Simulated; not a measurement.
Runs of the program on BaO2. The structure is tetragonal, space group I4/mmm (No. 139). The conventional cell has a = 3.802 Å, b = 3.802 Å, c = 6.779 Å, α = 90.00°, β = 90.00°, γ = 90.00°. Ba (site symmetry 4/mmm) has 10 O at 2.65 to 2.79 Å as nearest neighbours. Around O (site symmetry 4mm) lie 1 O at 1.48 Å.

```tsv
level	cutoff (eV)	gap on the mesh (eV)	pressure (GPa)	largest force (eV/Å)
B3LYP	420	4.44	4.0	(b)
r2SCANh	500	3.70	0.3	(d)
HF	420	12.43	4.1	1.74
PBEsol0	420	(a)	-3.3	0.91
HSEsol	420	3.84	-3.2	0.90
r2SCAN50	500	7.25	-2.8	1.39
HSE03	420	3.71	0.3	0.65
r2SCAN0	500	5.01	(c)	0.77
```

Alike in all rows: task band structure; potentials or basis built-in PAW; no spin polarisation; cell as given; k mesh 5 × 5 × 5; smearing fermi-dirac 0.05 eV; the mesh is coarse, so values aren't converged.

Problem. Fill in the values left out.

Solution. (a) 4.60; (b) 0.18; (c) -0.8; (d) 0.39.

Caveats: all runs use coarse meshes; the k mesh misses the band edges, so the gap on the mesh is wider than the one along the path; spin-orbit coupling is left out, which moves the levels of the heavy elements; the PAW data sets come from PBE, with cores solved anew for the run's functional, which leaves a small shift of forces and pressure; the thresholds are loose for stress; forces of over 1 eV/Å show positions far from the minimum, so gaps and moduli don't describe the material at rest (some runs).

A k mesh can miss the band edges, and the runs leave out spin-orbit coupling on Ba.

Timing: 7 of the runs behind this (inputs of 3 atoms) took 46 s to 7.1 min of wall time each (median 55 s), on 2 threads of AMD EPYC 7R13 (Zen 3) or Arm Neoverse N1, plus one NVIDIA H100 GPU for 6 of the runs. Of these: PBEsol0 band structure, 46 s on one NVIDIA H100 GPU, with 2 threads; r2SCAN0 band structure, 7.1 min on 2 threads. Each time covers all that its run computed. The hosts were shared, so the times are rough. The program was a development build.
